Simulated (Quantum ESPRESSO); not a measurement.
# BiTeBr (P3m1) in Quantum ESPRESSO: reference runs

Reference runs on BiTeBr: the cell as given.

Everything below comes from runs of Quantum ESPRESSO 7.5. Logs are shortened: lines on timing, memory, paths and dates and some standing lists are left out, and cuts for length are marked.

**1. The structure**

The structure is trigonal, space group P3m1 (No. 156). The conventional cell has a = 4.310 Å, b = 4.310 Å, c = 6.808 Å, α = 90.00°, β = 90.00°, γ = 120.00°. Bi (site symmetry 3m) has 3 Te at 3.03 Å and 3 Br at 3.11 Å as nearest neighbours. Te (site symmetry 3m) has 3 Bi at 3.03 Å as nearest neighbours. Around Br (site symmetry 3m) lie 3 Bi at 3.11 Å.

The cell is a database's computed one.

**2. Single point, PBE**

pw.in

```
&CONTROL
  calculation = 'scf'
  prefix = 'pwscf'
  outdir = './tmp'
  pseudo_dir = './pseudo'
  tprnfor = .true.
  tstress = .true.
  disk_io = 'low'
/
&SYSTEM
  ibrav = 0
  celldm(1) = 8
  nat = 3
  ntyp = 3
  ecutwfc = 55
  ecutrho = 440
  nbnd = 21
  occupations = 'smearing'
  smearing = 'fd'
  degauss = 0.00367493
/
&ELECTRONS
  conv_thr = 6d-10
  electron_maxstep = 120
  mixing_beta = 0.5
/
ATOMIC_SPECIES
Bi   208.9804 Bi_pbe_v1.uspp.F.UPF
Te   127.6000 Te_pbe_v1.uspp.F.UPF
Br    79.9040 br_pbe_v1.4.uspp.F.UPF
CELL_PARAMETERS alat
  1.0180014043041   0.0000000000000   0.0000000000000
 -0.5090007021521   0.8816150772137   0.0000000000000
  0.0000000000000   0.0000000000000   1.6081033630452
ATOMIC_POSITIONS crystal
Bi     0.0000000000    0.0000000000    0.0061479500
Te     0.3333333333    0.6666666667    0.2609319900
Br     0.6666666667    0.3333333333    0.7329200600
K_POINTS automatic
7 7 4 0 0 0
```

pp_density.in

```
&INPUTPP
  prefix = 'pwscf'
  outdir = './tmp'
  filplot = 'density.dat'
  plot_num = 0
/
&PLOT
  nfile = 1
  filepp(1) = 'density.dat'
  iflag = 3
  output_format = 6
  fileout = 'density.cube'
/
```

pp_potential.in

```
&INPUTPP
  prefix = 'pwscf'
  outdir = './tmp'
  filplot = 'potential.dat'
  plot_num = 11
/
&PLOT
  nfile = 1
  filepp(1) = 'potential.dat'
  iflag = 3
  output_format = 6
  fileout = 'potential.cube'
/
```

Potentials or basis: SSSP 1.3 efficiency PBE.

On the command line:

```sh
$ OMP_NUM_THREADS=1 mpirun -n 2 pw.x -nk 2 -in pw.in > pw.out
$ OMP_NUM_THREADS=1 mpirun -n 1 pp.x -in pp_density.in > pp_density.out
$ OMP_NUM_THREADS=1 mpirun -n 1 pp.x -in pp_potential.in > pp_potential.out
```

pw.out:

```text
This program is part of the open-source Quantum ESPRESSO suite
     for quantum simulation of materials; please cite
         "P. Giannozzi et al., J. Phys.:Condens. Matter 21 395502 (2009);
         "P. Giannozzi et al., J. Phys.:Condens. Matter 29 465901 (2017);
         "P. Giannozzi et al., J. Chem. Phys. 152 154105 (2020);
     in publications or presentations arising from this work. More details at

     Message from routine setup:
     using ibrav=0 with symmetry is DISCOURAGED, use correct ibrav instead

     K-points division:     npool     =       2
     Subspace diagonalization in iterative solution of the eigenvalue problem:
     a serial algorithm will be used

     G-vector sticks info
     --------------------
     sticks:   dense  smooth     PW     G-vecs:    dense   smooth      PW
     Sum        2017    1015    295               115105    40603    6243

     Using Slab Decomposition

     bravais-lattice index     =            0
     lattice parameter (alat)  =       8.0000  a.u.
     unit-cell volume          =     738.9436 (a.u.)^3
     number of atoms/cell      =            3
     number of atomic types    =            3
     number of electrons       =        28.00
     number of Kohn-Sham states=           21
     kinetic-energy cutoff     =      55.0000  Ry
     charge density cutoff     =     440.0000  Ry
     scf convergence threshold =      6.0E-10
     mixing beta               =       0.5000
     number of iterations used =            8  plain     mixing
     Exchange-correlation=  SLA  PW   PBX  PBC
                           (   1   4   3   4   0   0   0)

     celldm(1)=   8.000000  celldm(2)=   0.000000  celldm(3)=   0.000000
     celldm(4)=   0.000000  celldm(5)=   0.000000  celldm(6)=   0.000000

     crystal axes: (cart. coord. in units of alat)
               a(1) = (   1.018001   0.000000   0.000000 )
               a(2) = (  -0.509001   0.881615   0.000000 )
               a(3) = (   0.000000   0.000000   1.608103 )

     reciprocal axes: (cart. coord. in units 2 pi/alat)
               b(1) = (  0.982317  0.567141 -0.000000 )
               b(2) = (  0.000000  1.134282  0.000000 )
               b(3) = (  0.000000 -0.000000  0.621851 )

     PseudoPot. # 1 for Bi read from file:
     Bi_pbe_v1.uspp.F.UPF
     Pseudo is Ultrasoft + core correction, Zval = 15.0
     Generated by new atomic code, or converted to UPF format
     Using radial grid of  899 points,  6 beta functions with:
                l(1) =   0
                l(2) =   0
                l(3) =   1
                l(4) =   1
                l(5) =   2
                l(6) =   2
     Q(r) pseudized with  6 coefficients,  rinner =    1.000   1.000   1.000
                                                       1.000   1.000

     PseudoPot. # 2 for Te read from file:
     Te_pbe_v1.uspp.F.UPF
     Pseudo is Ultrasoft + core correction, Zval =  6.0
     Generated by new atomic code, or converted to UPF format
     Using radial grid of  891 points,  5 beta functions with:
                l(1) =   0
                l(2) =   0
                l(3) =   1
                l(4) =   1
                l(5) =   2
     Q(r) pseudized with  6 coefficients,  rinner =    1.800   1.800   1.800
                                                       1.800   1.800

     PseudoPot. # 3 for Br read from file:
     br_pbe_v1.4.uspp.F.UPF
     Pseudo is Ultrasoft + core correction, Zval =  7.0
     Generated by new atomic code, or converted to UPF format
     Using radial grid of  879 points,  6 beta functions with:
                l(1) =   0
                l(2) =   0
                l(3) =   1
                l(4) =   1
                l(5) =   2
                l(6) =   2
     Q(r) pseudized with  8 coefficients,  rinner =    1.100   1.100   1.100
                                                       1.100   1.100

     atomic species   valence    mass     pseudopotential
     Bi               15.00   208.98040     Bi( 1.00)
     Te                6.00   127.60000     Te( 1.00)
     Br                7.00    79.90400     Br( 1.00)

      6 Sym. Ops. (no inversion) found

   Cartesian axes

     site n.     atom                  positions (alat units)
         1        Bi     tau(   1) = (   0.0000000   0.0000000   0.0098865  )
         2        Te     tau(   2) = (  -0.0000000   0.5877434   0.4196056  )
         3        Br     tau(   3) = (   0.5090007   0.2938717   1.1786112  )

     number of k points=    28  Fermi-Dirac smearing, width (Ry)=  0.0037
                       cart. coord. in units 2pi/alat
        k(    1) = (   0.0000000   0.0000000   0.0000000), wk =   0.0102041
        k(    2) = (   0.0000000   0.0000000   0.1554626), wk =   0.0204082
        k(    3) = (   0.0000000   0.0000000  -0.3109253), wk =   0.0102041
        k(    4) = (   0.0000000   0.1620403   0.0000000), wk =   0.0612245
        k(    5) = (   0.0000000   0.1620403   0.1554626), wk =   0.0612245
        k(    6) = (   0.0000000   0.1620403  -0.3109253), wk =   0.0612245
[... 20 lines left out ...]
        k(   27) = (   0.0000000  -0.4861208   0.1554626), wk =   0.0612245
        k(   28) = (  -0.1403310  -0.4051007   0.1554626), wk =   0.1224490

     Dense  grid:   115105 G-vectors     FFT dimensions: (  60,  60,  90)

     Smooth grid:    40603 G-vectors     FFT dimensions: (  40,  40,  64)

     Initial potential from superposition of free atoms

     starting charge      26.9997, renormalised to      28.0000

     negative rho (up, down):  4.369E-02 0.000E+00
     Starting wfcs are   17 randomized atomic wfcs +    4 random wfcs

     Self-consistent Calculation

     iteration #  1     ecut=    55.00 Ry     beta= 0.50
     Davidson diagonalization with overlap
     ethr =  1.00E-02,  avg # of iterations =  6.7

     negative rho (up, down):  4.108E-02 0.000E+00

     total energy              =    -258.65584056 Ry
     estimated scf accuracy    <       0.29758372 Ry

     iteration #  2     ecut=    55.00 Ry     beta= 0.50
     Davidson diagonalization with overlap
     ethr =  1.06E-03,  avg # of iterations =  2.0

     negative rho (up, down):  4.177E-02 0.000E+00

     total energy              =    -258.69697339 Ry
     estimated scf accuracy    <       0.12410434 Ry

     iteration #  3     ecut=    55.00 Ry     beta= 0.50
     Davidson diagonalization with overlap
     ethr =  4.43E-04,  avg # of iterations =  2.5

     negative rho (up, down):  4.179E-02 0.000E+00

     total energy              =    -258.72565107 Ry
     estimated scf accuracy    <       0.03525430 Ry

     iteration #  4     ecut=    55.00 Ry     beta= 0.50
     Davidson diagonalization with overlap
     ethr =  1.26E-04,  avg # of iterations =  3.1

     negative rho (up, down):  4.191E-02 0.000E+00

     total energy              =    -258.73108359 Ry
     estimated scf accuracy    <       0.00118443 Ry

     iteration #  5     ecut=    55.00 Ry     beta= 0.50
     Davidson diagonalization with overlap
     ethr =  4.23E-06,  avg # of iterations =  7.4

     negative rho (up, down):  4.201E-02 0.000E+00

     total energy              =    -258.73133072 Ry
     estimated scf accuracy    <       0.00026597 Ry
[... 10 lines left out ...]
     iteration #  7     ecut=    55.00 Ry     beta= 0.50
     Davidson diagonalization with overlap
     ethr =  5.92E-08,  avg # of iterations =  3.4

     negative rho (up, down):  4.205E-02 0.000E+00

     total energy              =    -258.73136637 Ry
     estimated scf accuracy    <       0.00000108 Ry

     iteration #  8     ecut=    55.00 Ry     beta= 0.50
     Davidson diagonalization with overlap
     ethr =  3.85E-09,  avg # of iterations =  3.9

     negative rho (up, down):  4.206E-02 0.000E+00

     total energy              =    -258.73136679 Ry
     estimated scf accuracy    <       0.00000007 Ry

     iteration #  9     ecut=    55.00 Ry     beta= 0.50
     Davidson diagonalization with overlap
     ethr =  2.57E-10,  avg # of iterations =  3.0

     negative rho (up, down):  4.206E-02 0.000E+00

     total energy              =    -258.73136682 Ry
     estimated scf accuracy    <       0.00000002 Ry

     iteration # 10     ecut=    55.00 Ry     beta= 0.50
     Davidson diagonalization with overlap
     ethr =  7.26E-11,  avg # of iterations =  2.0

     negative rho (up, down):  4.206E-02 0.000E+00

     End of self-consistent calculation

          k = 0.0000 0.0000 0.0000 (  5131 PWs)   bands (ev):

   -17.7704 -17.7704 -17.7645 -17.7577 -17.7577  -9.5326  -7.0323  -3.4758
     2.9227   3.0403   3.0403   4.0975   4.2504   4.2504   6.4299   7.2517
     7.2517  11.1829  12.1458  12.6479  12.6497

          k = 0.0000 0.0000 0.1555 (  5118 PWs)   bands (ev):

   -17.7704 -17.7704 -17.7645 -17.7577 -17.7577  -9.5199  -7.0835  -3.3818
     2.6090   3.0312   3.0312   4.2913   4.2913   4.4540   6.2656   7.1608
     7.1608  11.2598  11.9758  12.3826  12.3827

          k = 0.0000 0.0000-0.3109 (  5106 PWs)   bands (ev):

   -17.7704 -17.7704 -17.7645 -17.7577 -17.7577  -9.5069  -7.1334  -3.2871
     2.3693   3.0225   3.0225   4.3333   4.3333   4.7735   6.0657   7.0712
     7.0712  11.0876  12.1917  12.1918  12.7095

          k = 0.0000 0.1620 0.0000 (  5105 PWs)   bands (ev):

   -17.7718 -17.7673 -17.7627 -17.7596 -17.7580  -9.4675  -6.9036  -3.5807
     2.1279   2.7656   2.8284   3.9974   4.1676   4.4953   6.7241   7.3317
     7.4770  11.1517  11.9740  12.1887  12.7263

          k = 0.0000 0.1620 0.1555 (  5099 PWs)   bands (ev):

   -17.7718 -17.7673 -17.7627 -17.7596 -17.7580  -9.4567  -6.9469  -3.5174
     2.2635   2.8597   2.8751   3.4416   4.0768   4.5457   6.9855   7.3867
     7.5514  11.2903  11.7286  12.2194  12.4673

          k = 0.0000 0.1620-0.3109 (  5122 PWs)   bands (ev):

   -17.7718 -17.7673 -17.7627 -17.7596 -17.7580  -9.4456  -6.9908  -3.4457
     2.3309   2.6873   2.8661   3.3742   4.1158   4.6600   6.7901   7.4336
     7.6464  11.1059  11.5089  12.5201  12.7531

          k = 0.0000 0.3241 0.0000 (  5075 PWs)   bands (ev):

   -17.7762 -17.7636 -17.7620 -17.7575 -17.7571  -9.3150  -6.5377  -3.9532
     1.3564   2.0895   2.4265   3.6105   4.0060   4.3979   6.7288   7.7792
     8.2151  10.2780  12.1146  13.0125  13.4009

          k = 0.0000 0.3241 0.1555 (  5098 PWs)   bands (ev):

   -17.7762 -17.7636 -17.7620 -17.7575 -17.7571  -9.3091  -6.5570  -3.9547
     1.6093   2.2683   2.4973   3.1561   3.8480   3.9856   7.2139   7.9828
     8.5495  10.7534  11.9977  12.1168  13.1783
[... 67 lines left out ...]
          k = 0.1403 0.5671 0.1555 (  5084 PWs)   bands (ev):

   -17.7782 -17.7648 -17.7633 -17.7537 -17.7534  -9.1508  -5.8340  -4.7500
     0.9058   1.6353   2.0979   3.2141   3.4721   4.1459   7.4689   8.0192
     8.4138  10.3187  12.7232  13.4074  13.8469

          k = 0.1403 0.5671-0.3109 (  5080 PWs)   bands (ev):

   -17.7782 -17.7648 -17.7633 -17.7537 -17.7533  -9.1495  -5.8247  -4.7640
     0.7560   1.6353   2.0528   3.5444   3.7942   3.9269   7.5319   7.8030
     8.1204  10.7217  12.1197  13.6610  13.7918

          k = 0.2807 0.4861 0.0000 (  5098 PWs)   bands (ev):

   -17.7737 -17.7669 -17.7610 -17.7580 -17.7535  -9.1382  -5.6996  -4.8802
     1.2855   1.5049   1.9789   2.7637   3.2697   3.8709   8.0658   8.6312
     8.6595  11.0479  11.4751  12.8613  13.9955

          k = 0.2807 0.4861 0.1555 (  5080 PWs)   bands (ev):

   -17.7737 -17.7669 -17.7610 -17.7580 -17.7535  -9.1370  -5.6970  -4.8786
     1.0958   1.3853   1.8035   3.0878   3.6490   4.1263   7.5572   8.3004
     8.5762  11.2516  11.6599  13.0611  13.7671

          k = 0.2807 0.4861-0.3109 (  5080 PWs)   bands (ev):

   -17.7737 -17.7669 -17.7610 -17.7580 -17.7535  -9.1359  -5.6944  -4.8770
     0.9966   1.2164   1.6703   3.5509   3.8976   4.3370   7.1841   7.9924
     8.3083  11.5513  12.1089  12.6239  13.2731

          k = 0.0000-0.1620 0.1555 (  5099 PWs)   bands (ev):

   -17.7718 -17.7673 -17.7627 -17.7596 -17.7580  -9.4566  -6.9484  -3.5086
     2.1561   2.6673   2.8207   3.8047   4.2072   4.7103   6.5566   7.3591
     7.5565  10.8945  11.9907  12.4900  12.8044

          k = 0.0000-0.3241 0.1555 (  5098 PWs)   bands (ev):

   -17.7762 -17.7636 -17.7620 -17.7575 -17.7571  -9.3086  -6.5669  -3.9146
     1.2389   2.1167   2.4550   3.8100   3.9499   4.3959   6.7243   7.7949
     7.9759  10.1844  12.5001  13.1549  13.7528

          k = 0.0000-0.4861 0.1555 (  5093 PWs)   bands (ev):

   -17.7804 -17.7660 -17.7613 -17.7535 -17.7528  -9.1842  -6.0711  -4.4942
     0.7889   1.9420   2.2079   3.5333   3.7646   3.9206   7.0410   8.0326
     8.0348   9.9680  13.0976  13.7647  14.1811

          k =-0.1403-0.4051 0.1555 (  5082 PWs)   bands (ev):

   -17.7765 -17.7642 -17.7629 -17.7579 -17.7531  -9.2136  -6.2125  -4.3193
     1.0193   1.8541   2.1629   3.2160   3.7854   4.3808   7.1885   8.0430
     8.1873  10.3295  12.1743  13.3371  13.7901

     the Fermi energy is     5.4511 ev

!    total energy              =    -258.73136682 Ry
     estimated scf accuracy    <          4.1E-10 Ry
     smearing contrib. (-TS)   =      -0.00000001 Ry
     internal energy E=F+TS    =    -258.73136682 Ry

     The total energy is F=E-TS. E is the sum of the following terms:
     one-electron contribution =     -94.39372671 Ry
     hartree contribution      =      60.05301122 Ry
     xc contribution           =    -105.14955531 Ry
     ewald contribution        =    -119.24109601 Ry

     convergence has been achieved in  10 iterations

     negative rho (up, down):  4.206E-02 0.000E+00

     Forces acting on atoms (cartesian axes, Ry/au):

     atom    1 type  1   force =     0.00000000    0.00000000   -0.00252148
     atom    2 type  2   force =     0.00000000    0.00000000    0.00460431
     atom    3 type  3   force =     0.00000000    0.00000000   -0.00208283

     Total force =     0.005648     Total SCF correction =     0.000040

     Computing stress (Cartesian axis) and pressure

     negative rho (up, down):  4.206E-02 0.000E+00
          total   stress  (Ry/bohr**3)                   (kbar)     P=        8.73
   0.00005893   0.00000000   0.00000000            8.67        0.00        0.00
   0.00000000   0.00005893   0.00000000            0.00        8.67        0.00
   0.00000000   0.00000000   0.00006026            0.00        0.00        8.87

=------------------------------------------------------------------------------=
   JOB DONE.
=------------------------------------------------------------------------------=
```

Run time: 2.1 min. Hardware: 2 MPI ranks of AMD EPYC, shared host; peak memory 0.6 GiB.

What came out:

| Quantity | Value |
| --- | --- |
| Free energy | -3520.2196 eV |
| Pressure | 0.9 GPa |
| Largest force | 0.118 eV/Å |
| Band gap on the k mesh | 1.29 eV, direct |

Forces on the atoms (eV/Å):
```
Bi   0.000  0.000 -0.065
Te   0.000  0.000  0.118
Br   0.000  0.000 -0.054
```

Levels at points of the mesh, in eV from the valence-band top:
```csv
k point,band 10,band 11,band 12,band 13,band 14,band 15,band 16,band 17,band 18,band 19
"(0.00, 0.00, 0.00)",-1.73,-1.73,-0.68,-0.52,-0.52,1.66,2.48,2.48,6.41,7.37
"(0.00, 0.00, -0.50)",-1.75,-1.75,-0.44,-0.44,0.00,1.29,2.30,2.30,6.31,7.42
```

Caveat: spin-orbit coupling is left out, which as a rule narrows the gap of such compounds by several tenths of an eV; an odd mesh through Γ misses points on the zone boundary, where band edges often lie; this functional lacks dispersion, which binds the layers, so the pressure and a relaxed spacing across them are unreliable.

**3. Against experiment**

Step 2. The gap isn't set beside the measured one, since this odd mesh misses points on the zone boundary.
